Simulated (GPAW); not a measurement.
# Sn2Pt (Fm-3m) in GPAW: reference runs

Reference runs on Sn2Pt: the cell as given and a disturbed copy.

All numbers are computed with GPAW 26.7.0; they aren't measurements. Logs are shortened: lines on timing, memory, paths and dates and some standing lists are left out, and cuts for length are marked. The log counts tension as positive stress, the text compression.

## (1) The crystal as given

The structure is cubic, space group Fm-3m (No. 225). Conventional cell: a = 6.425 Å, b = 6.425 Å, c = 6.425 Å, α = 90.00°, β = 90.00°, γ = 90.00°. Pt (site symmetry m-3m) is surrounded by 8 Sn at 2.78 Å. Around Sn (site symmetry -43m) lie 4 Pt at 2.78 Å.

## (2) Single point, PBEsol

File run.py:

```python
from ase import Atoms
from ase.dft.bandgap import bandgap
from ase.io import write
from ase.units import GPa
from gpaw import GPAW, PW, setup_paths

setup_paths.insert(0, '.')

atoms = Atoms(['Pt', 'Sn', 'Sn'],
              cell=[[0.0, 3.2125, 3.2125],
                    [3.2125, 0.0, 3.2125],
                    [3.2125, 3.2125, 0.0]],
              scaled_positions=[[0.0, 0.0, 0.0],
                                [0.75, 0.75, 0.75],
                                [0.25, 0.25, 0.25]],
              pbc=True)

calc = GPAW(mode=PW(600),
            xc='PBEsol',
            kpts={'size': (7, 7, 7), 'gamma': True},
            occupations={'name': 'fermi-dirac', 'width': 0.05},
            nbands=36,
            convergence={'density': 1e-05, 'energy': 1e-05},
            maxiter=150,
            txt='gpaw.txt')
atoms.calc = calc
energy = atoms.get_potential_energy()
forces = atoms.get_forces()
stress = atoms.get_stress()
calc.write('gs.gpw')
write('result.traj', atoms)
print(f'Energy: {energy:.6f} eV')
print('Forces (eV/A):')
print(forces.round(4))
print('Stress (GPa):', (stress / GPa).round(3))
print('Fermi level:', round(calc.get_fermi_level(), 4), 'eV')
print(f'Gap: {bandgap(calc)[0]:.4f} eV, direct: {bandgap(calc, direct=True)[0]:.4f} eV')
```

Potentials or basis: PAW data sets generated in the run's folder for this functional, pw.

Launch:

```bash
gpaw-setup -f PBEsol Pt Sn
OMP_NUM_THREADS=1 python run.py
```

gpaw.txt:

```text
__  _  _
 | _ |_)|_||  |
 |__||  | ||/\| - 26.7.0

Input parameters:
  mode=PW(ecut=600.0),
  convergence={'density': 1e-05, 'energy': 1e-05},
  kpts=MonkhorstPack(size=(7, 7, 7), gamma=True),
  maxiter=150,
  nbands=36,
  occupations=Occupations(name='fermi-dirac', width=0.05),
  xc=XC(name='PBEsol')

Diagonalizing LCAO Hamiltonian
Converting LCAO to pw mode

                      Sn

            Sn

       Pt

Atoms  # Å, Bohr magnetons
|   | symbol |        x |        y |        z |    initial magnetic moments |
|---|--------|----------|----------|----------|-----------------------------|
| 0 |     Pt | 0.000000 | 0.000000 | 0.000000 | ( 0.0000,  0.0000,  0.0000) |
| 1 |     Sn | 4.818750 | 4.818750 | 4.818750 | ( 0.0000,  0.0000,  0.0000) |
| 2 |     Sn | 1.606250 | 1.606250 | 1.606250 | ( 0.0000,  0.0000,  0.0000) |

Unit cell  # Å
| periodic |        x |        y |        z |  lengths |    angles |
|----------|----------|----------|----------|----------|-----------|
|      yes | 0.000000 | 3.212500 | 3.212500 | 4.543161 | 60.000000 |
|      yes | 3.212500 | 0.000000 | 3.212500 | 4.543161 | 60.000000 |
|      yes | 3.212500 | 3.212500 | 0.000000 | 4.543161 | 60.000000 |

Number of symmetries: 48
Symmetry operations  # r_c * U_cc + t_c -> r_c
|    | kind |            matrix            |
|----|------|------------------------------|
|  0 |  σ   |  1, 0, 0,  1, 0,-1,  1,-1, 0 |
|  1 |  C2  |  1, 0, 0,  1,-1, 0,  1, 0,-1 |
|  2 |  E   |  1, 0, 0,  0, 1, 0,  0, 0, 1 |
|  3 |  σ   |  1, 0, 0,  0, 0, 1,  0, 1, 0 |
|  4 |  C4  |  1, 0,-1,  1, 0, 0,  1,-1, 0 |
|  5 |  S6  |  1, 0,-1,  1,-1, 0,  1, 0, 0 |
|  6 |  σ   |  1, 0,-1,  0, 1,-1,  0, 0,-1 |
|  7 |  C3  |  1, 0,-1,  0, 0,-1,  0, 1,-1 |
|  8 |  S6  |  1,-1, 0,  1, 0, 0,  1, 0,-1 |
|  9 |  C4  |  1,-1, 0,  1, 0,-1,  1, 0, 0 |
| 10 |  C3  |  1,-1, 0,  0,-1, 1,  0,-1, 0 |
| 11 |  σ   |  1,-1, 0,  0,-1, 0,  0,-1, 1 |
| 12 |  σ   |  0, 1, 0,  1, 0, 0,  0, 0, 1 |
| 13 |  C4  |  0, 1, 0,  0, 1,-1, -1, 1, 0 |
| 14 |  C3  |  0, 1, 0,  0, 0, 1,  1, 0, 0 |
| 15 |  S6  |  0, 1, 0, -1, 1, 0,  0, 1,-1 |
| 16 |  C2  |  0, 1,-1,  1, 0,-1,  0, 0,-1 |
| 17 |  σ   |  0, 1,-1,  0, 1, 0, -1, 1, 0 |
| 18 |  S4  |  0, 1,-1,  0, 0,-1,  1, 0,-1 |
| 19 |  C4  |  0, 1,-1, -1, 1, 0,  0, 1, 0 |
| 20 |  C3  |  0, 0, 1,  1, 0, 0,  0, 1, 0 |
| 21 |  σ   |  0, 0, 1,  0, 1, 0,  1, 0, 0 |
| 22 |  S6  |  0, 0, 1,  0,-1, 1, -1, 0, 1 |
| 23 |  C4  |  0, 0, 1, -1, 0, 1,  0,-1, 1 |
| 24 |  S4  |  0, 0,-1,  1, 0,-1,  0, 1,-1 |
| 25 |  C3  |  0, 0,-1,  0, 1,-1,  1, 0,-1 |
| 26 |  C2  |  0, 0,-1,  0,-1, 0, -1, 0, 0 |
| 27 |  S6  |  0, 0,-1, -1, 0, 0,  0,-1, 0 |
| 28 |  S4  |  0,-1, 1,  1,-1, 0,  0,-1, 0 |
| 29 |  C4  |  0,-1, 1,  0, 0, 1, -1, 0, 1 |
| 30 |  C2  |  0,-1, 1,  0,-1, 0,  1,-1, 0 |
| 31 |  σ   |  0,-1, 1, -1, 0, 1,  0, 0, 1 |
| 32 |  C3  |  0,-1, 0,  1,-1, 0,  0,-1, 1 |
| 33 |  S6  |  0,-1, 0,  0, 0,-1, -1, 0, 0 |
| 34 |  S4  |  0,-1, 0,  0,-1, 1,  1,-1, 0 |
| 35 |  C2  |  0,-1, 0, -1, 0, 0,  0, 0,-1 |
| 36 |  C2  | -1, 1, 0,  0, 1, 0,  0, 1,-1 |
| 37 |  S6  | -1, 1, 0,  0, 1,-1,  0, 1, 0 |
| 38 |  S4  | -1, 1, 0, -1, 0, 1, -1, 0, 0 |
| 39 |  C3  | -1, 1, 0, -1, 0, 0, -1, 0, 1 |
| 40 |  S6  | -1, 0, 1,  0, 0, 1,  0,-1, 1 |
| 41 |  C2  | -1, 0, 1,  0,-1, 1,  0, 0, 1 |
| 42 |  C3  | -1, 0, 1, -1, 1, 0, -1, 0, 0 |
| 43 |  S4  | -1, 0, 1, -1, 0, 0, -1, 1, 0 |
| 44 |  C2  | -1, 0, 0,  0, 0,-1,  0,-1, 0 |
| 45 |  i   | -1, 0, 0,  0,-1, 0,  0, 0,-1 |
[... 70 lines left out ...]
    |    s |        |      21.545 |    1.307 |
    |    d |        |      21.032 |    1.307 |

    Using partial waves for Pt as LCAO basis

  Sn:
    name:    Tin
    Z:       50.0
    valence: 14
    core:    36
    charge:  0.0  # [|e|]
    compensation charges:
      type: gauss
      rc: 0.38  # [Å]
      lmax: 2
    cutoffs:
      filter: 2.23  # [Å]
      core: 2.35  # [Å]
    projectors
    | kind |    occ | energy [eV] | rcut [Å] |
    |------|--------|-------------|----------|
    |   5s |  2.000 |     -10.584 |    1.201 |
    |   5p |  2.000 |      -3.711 |    1.270 |
    |   4d | 10.000 |     -25.798 |    1.185 |
    |    s |        |      16.628 |    1.201 |
    |    p |        |      23.501 |    1.270 |
    |    d |        |       1.413 |    1.185 |

    Using partial waves for Sn as LCAO basis

Reference energy: -836107.397692  # eV

eigensolver:
  PPCG
  Converge bands: occupied
  niter=2

density mixing:
  MSR1-Mixer
  Pratt-step length: 0.05
  Maximum mixing coefficient: 0.75
  Old densities: 10
  SVD Regularization: 0.005
  Good broyden scale: 1.0
  Trust region scale: 1.0
  Backstep threshold: 4.0
  History deletion threshold: 6.0
  Fourier metric: weight=20.0, sigma=0.015

occupation numbers:
  Fermi-Dirac:
    width: 0.0500  # eV

poisson solver:
  ecut: 4800.0  # eV

xc functional:
  name: PBEsol with 2 nearest neighbor stencil

convergence criteria:
- Maximum integral of absolute [dens]ity change: 1e-05 electrons / valence electron
- Maximum [total energy] change in last 3 cyles: 1e-05 eV / valence electron
- Maximum integral of absolute [eigenst]ate change: 4e-08 eV^2 / valence electron
maximum number of iterations: 150

SCF iterations
|iter     | |      energy | eigst |  dens |
|---------|-|-------------|-------|-------|
|iter:   1| |  -18.073445 | +0.41 |       |
|iter:   2| |  -18.035503 | -1.66 | -1.31 |
|iter:   3| |  -17.627976 | -2.00 | -1.34 |
|iter:   4| |  -17.619314 | -2.99 | -2.06 |
|iter:   5| |  -17.613434 | -3.64 | -2.20 |
|iter:   6| |  -17.613584 | -4.19 | -2.67 |
|iter:   7| |  -17.613595c| -6.17 | -3.89 |
|iter:   8| |  -17.613596c| -6.57 | -4.09 |
|iter:   9| |  -17.613596c| -7.55c| -5.11c|

Converged in 9 steps
Energy contributions relative to reference atoms: (reference = -836107.397692)

Energy contributions:
  Kinetic:           5.500536
  Coulomb:          -5.614600
  Zero:             -0.600908
  External:          0.000000
  Xc:              -16.894127
  Entropy:          -0.008994
  Spinorbit:         0.000000
  ----------------------------
  Free energy:     -17.618093
  Extrapolated:    -17.613596

dipole moment: (-22.063386, -22.063386, -22.063386)  # |e|*Ang

Fermi level: 9.013
Eigenvalues  # (at kpt = [0.000, 0.000, 0.000])
| band index |      eig [eV] | occ [0-2] |
|------------|---------------|-----------|
|          0 |       -44.348 |     2.000 |
|        ... |               |           |
|         12 |       -12.534 |     2.000 |
|         13 |        -2.875 |     2.000 |
|         14 |         3.633 |     2.000 |
|         15 |         3.633 |     2.000 |
|         16 |         3.633 |     2.000 |
|         17 |         5.302 |     2.000 |
[... 8 lines left out ...]
|         26 |        12.925 |     0.000 |
|         27 |        12.925 |     0.000 |
|        ... |               |           |
|         35 |        25.478 |     0.000 |

No gap
No difference between direct/indirect transitions

Forces  # eV/Ang
|        x |       y |        z |
|----------|---------|----------|
| -0.00000 | 0.00000 | -0.00000 |  # Pt   0
|  0.00000 | 0.00000 | -0.00000 |  # Sn   1
|  0.00000 | 0.00000 |  0.00000 |  # Sn   2

Stress tensor  # eV/Ang^3
|         x |         y |         z |
|-----------|-----------|-----------|
| -0.008179 | -0.000000 | -0.000000 |
| -0.000000 | -0.008179 |  0.000000 |
| -0.000000 |  0.000000 | -0.008179 |

# Writing to gs.gpw (mode='')
```

It took 33 s on 1 thread of Arm Neoverse V2, shared host; peak memory 0.2 GiB.

Results:

| Item | Value |
| --- | --- |
| Free energy | -17.6181 eV |
| Pressure | 1.3 GPa |
| Band gap on the k mesh | none (metal or under the smearing width) |

## (3) Single point, PBEsol (atoms moved at random, drawn with an rms of 0.05 Å)

Edit run.py of step 2 so:

```diff
@@ -12,5 +12,5 @@
                     [3.2125, 3.2125, 0.0]],
-              scaled_positions=[[0.0, 0.0, 0.0],
-                                [0.75, 0.75, 0.75],
-                                [0.25, 0.25, 0.25]],
+              scaled_positions=[[0.00399, -0.002206, -0.00792],
+                                [0.747532, 0.744838, 0.75776],
+                                [0.24811, 0.240527, 0.260657]],
               pbc=True)
```

Potentials or basis: PAW data sets generated in the run's folder for this functional, pw.

Launch:

```bash
gpaw-setup -f PBEsol Pt Sn
OMP_NUM_THREADS=1 python run.py
```

gpaw.txt:

```text
__  _  _
 | _ |_)|_||  |
 |__||  | ||/\| - 26.7.0

Input parameters:
  mode=PW(ecut=600.0),
  convergence={'density': 1e-05, 'energy': 1e-05},
  kpts=MonkhorstPack(size=(7, 7, 7), gamma=True),
  maxiter=150,
  nbands=36,
  occupations=Occupations(name='fermi-dirac', width=0.05),
  xc=XC(name='PBEsol')

Diagonalizing LCAO Hamiltonian
Converting LCAO to pw mode

                      Sn

            Sn

       Pt

Atoms  # Å, Bohr magnetons
|   | symbol |         x |         y |        z |    initial magnetic moments |
|---|--------|-----------|-----------|----------|-----------------------------|
| 0 |     Pt | -0.032530 | -0.012625 | 0.005731 | ( 0.0000,  0.0000,  0.0000) |
| 1 |     Sn |  4.827096 |  4.835751 | 4.794239 | ( 0.0000,  0.0000,  0.0000) |
| 2 |     Sn |  1.610054 |  1.634414 | 1.569746 | ( 0.0000,  0.0000,  0.0000) |

Unit cell  # Å
| periodic |        x |        y |        z |  lengths |    angles |
|----------|----------|----------|----------|----------|-----------|
|      yes | 0.000000 | 3.212500 | 3.212500 | 4.543161 | 60.000000 |
|      yes | 3.212500 | 0.000000 | 3.212500 | 4.543161 | 60.000000 |
|      yes | 3.212500 | 3.212500 | 0.000000 | 4.543161 | 60.000000 |

Number of symmetries: 1
Symmetry operations  # r_c * U_cc + t_c -> r_c
|   | kind |            matrix            |
|---|------|------------------------------|
| 0 |  E   |  1, 0, 0,  0, 1, 0,  0, 0, 1 |

BZ-sampling:
  Number of BZ points: 343
  Number of IBZ points: 172

  Monkhorst-Pack size: [7, 7, 7]
  Monkhorst-Pack shift: [0, 0, 0]

K-points  # in reciprocal-cell coordinates
|     |                                coordinates |     weight |
|-----|--------------------------------------------|------------|
|   0 | (  0.00000000,   0.00000000,   0.00000000) | 0.00291545 |
|   1 | (  0.00000000,   0.00000000,   0.14285714) | 0.00583090 |
|   2 | (  0.00000000,   0.00000000,   0.28571429) | 0.00583090 |
|   3 | (  0.00000000,   0.00000000,   0.42857143) | 0.00583090 |
|   4 | (  0.00000000,   0.14285714,  -0.42857143) | 0.00583090 |
|   5 | (  0.00000000,   0.14285714,  -0.28571429) | 0.00583090 |
|   6 | (  0.00000000,   0.14285714,  -0.14285714) | 0.00583090 |
|   7 | (  0.00000000,   0.14285714,   0.00000000) | 0.00583090 |
|   8 | (  0.00000000,   0.14285714,   0.14285714) | 0.00583090 |
|   9 | (  0.00000000,   0.14285714,   0.28571429) | 0.00583090 |
| ... |                                            |            |
| 171 | (  0.42857143,   0.42857143,   0.42857143) | 0.00583090 |

Plane wave coefficients: 2229
Cutoff: 600.0 eV

Spin-components: 1 (collinear spins)
Bands:           36
Projectors:      18
Spin-degeneracy: 2
Datatype:        complex128

Parallelization:
  kpt:    1
  domain: 1
  band:   1

Density:
  Valence electrons: 44.0
  Components: 1
  Grid points: [27 27 27]
  Charge: 0.0  # |e|

Potential:
  Grid points: [27 27 27]

species:
  Pt:
    name:    Platinum
    Z:       78.0
    valence: 16
    core:    62
    charge:  0.0  # [|e|]
    compensation charges:
      type: gauss
      rc: 0.41  # [Å]
      lmax: 2
    cutoffs:
      filter: 2.26  # [Å]
      core: 2.26  # [Å]
    projectors
    | kind |    occ | energy [eV] | rcut [Å] |
    |------|--------|-------------|----------|
    |   6s |  1.000 |      -5.666 |    1.307 |
    |   5p |  6.000 |     -56.073 |    1.371 |
    |   6p |  0.000 |      -0.783 |    1.371 |
    |   5d |  9.000 |      -6.179 |    1.307 |
    |    s |        |      21.545 |    1.307 |
    |    d |        |      21.032 |    1.307 |

    Using partial waves for Pt as LCAO basis

  Sn:
    name:    Tin
    Z:       50.0
    valence: 14
    core:    36
    charge:  0.0  # [|e|]
    compensation charges:
      type: gauss
      rc: 0.38  # [Å]
      lmax: 2
    cutoffs:
      filter: 2.23  # [Å]
      core: 2.35  # [Å]
    projectors
    | kind |    occ | energy [eV] | rcut [Å] |
    |------|--------|-------------|----------|
    |   5s |  2.000 |     -10.584 |    1.201 |
    |   5p |  2.000 |      -3.711 |    1.270 |
    |   4d | 10.000 |     -25.798 |    1.185 |
    |    s |        |      16.628 |    1.201 |
    |    p |        |      23.501 |    1.270 |
    |    d |        |       1.413 |    1.185 |

    Using partial waves for Sn as LCAO basis

Reference energy: -836107.397692  # eV

eigensolver:
  PPCG
  Converge bands: occupied
  niter=2

density mixing:
  MSR1-Mixer
  Pratt-step length: 0.05
  Maximum mixing coefficient: 0.75
  Old densities: 10
  SVD Regularization: 0.005
  Good broyden scale: 1.0
  Trust region scale: 1.0
  Backstep threshold: 4.0
  History deletion threshold: 6.0
  Fourier metric: weight=20.0, sigma=0.015

occupation numbers:
  Fermi-Dirac:
    width: 0.0500  # eV

poisson solver:
  ecut: 4800.0  # eV

xc functional:
  name: PBEsol with 2 nearest neighbor stencil

convergence criteria:
- Maximum integral of absolute [dens]ity change: 1e-05 electrons / valence electron
- Maximum [total energy] change in last 3 cyles: 1e-05 eV / valence electron
- Maximum integral of absolute [eigenst]ate change: 4e-08 eV^2 / valence electron
maximum number of iterations: 150

SCF iterations
|iter     | |      energy | eigst |  dens |
|---------|-|-------------|-------|-------|
|iter:   1| |  -18.062526 | +0.41 |       |
|iter:   2| |  -18.020013 | -1.68 | -1.31 |
|iter:   3| |  -17.612477 | -2.01 | -1.34 |
|iter:   4| |  -17.604428 | -2.98 | -2.04 |
|iter:   5| |  -17.597758 | -3.61 | -2.18 |
|iter:   6| |  -17.597930 | -4.21 | -2.67 |
|iter:   7| |  -17.597948c| -6.11 | -3.87 |
|iter:   8| |  -17.597948c| -6.72 | -4.10 |
|iter:   9| |  -17.597948c| -7.78c| -4.73 |
|iter:  10| |  -17.597948c| -8.91c| -5.72c|

Converged in 10 steps
Energy contributions relative to reference atoms: (reference = -836107.397692)

Energy contributions:
  Kinetic:           5.801484
  Coulomb:          -5.869274
  Zero:             -0.602237
  External:          0.000000
  Xc:              -16.923349
  Entropy:          -0.009144
  Spinorbit:         0.000000
  ----------------------------
  Free energy:     -17.602520
  Extrapolated:    -17.597948

dipole moment: (21.693833, 0.093076, -0.285280)  # |e|*Ang

Fermi level: 9.013
Eigenvalues  # (at kpt = [0.000, 0.000, 0.000])
| band index |      eig [eV] | occ [0-2] |
|------------|---------------|-----------|
|          0 |       -44.356 |     2.000 |
|        ... |               |           |
|         12 |       -12.535 |     2.000 |
|         13 |        -2.876 |     2.000 |
|         14 |         3.607 |     2.000 |
|         15 |         3.628 |     2.000 |
|         16 |         3.643 |     2.000 |
|         17 |         5.295 |     2.000 |
[... 8 lines left out ...]
|         26 |        12.884 |     0.000 |
|         27 |        12.949 |     0.000 |
|        ... |               |           |
|         35 |        25.490 |     0.000 |

No gap
No difference between direct/indirect transitions

Forces  # eV/Ang
|        x |        y |        z |
|----------|----------|----------|
|  0.29061 |  0.25934 | -0.26637 |  # Pt   0
| -0.14858 | -0.06079 |  0.06113 |  # Sn   1
| -0.14198 | -0.19853 |  0.20522 |  # Sn   2

Stress tensor  # eV/Ang^3
|         x |         y |         z |
|-----------|-----------|-----------|
| -0.009106 | -0.001930 |  0.001865 |
| -0.001930 | -0.009166 |  0.000236 |
|  0.001865 |  0.000236 | -0.009154 |

# Writing to gs.gpw (mode='')
```

Wall time 4.3 min (1 thread of Arm Neoverse V2, shared host); peak memory 0.46 GiB.

What came out:

```
Free energy            : -17.6025 eV
Pressure               : 1.5 GPa
Largest force          : 0.472 eV/Å
Band gap on the k mesh : none (metal or under the smearing width)
```

Forces in eV/Å, atoms in the order of the input:
```
Pt   0.291  0.259 -0.266
Sn  -0.149 -0.061  0.061
Sn  -0.142 -0.199  0.205
```

Levels at points of the mesh, in eV from the Fermi level:
| k point | band 18 | band 19 | band 20 | band 21 | band 22 | band 23 | band 24 | band 25 | band 26 | band 27 |
| --- | --- | --- | --- | --- | --- | --- | --- | --- | --- | --- |
| (0.00, 0.00, 0.00) | -3.72 | -3.72 | -2.94 | 2.28 | 2.30 | 2.31 | 2.66 | 2.67 | 2.73 | 3.87 |

The run has no spin-orbit coupling, so splittings on Pt are missing.
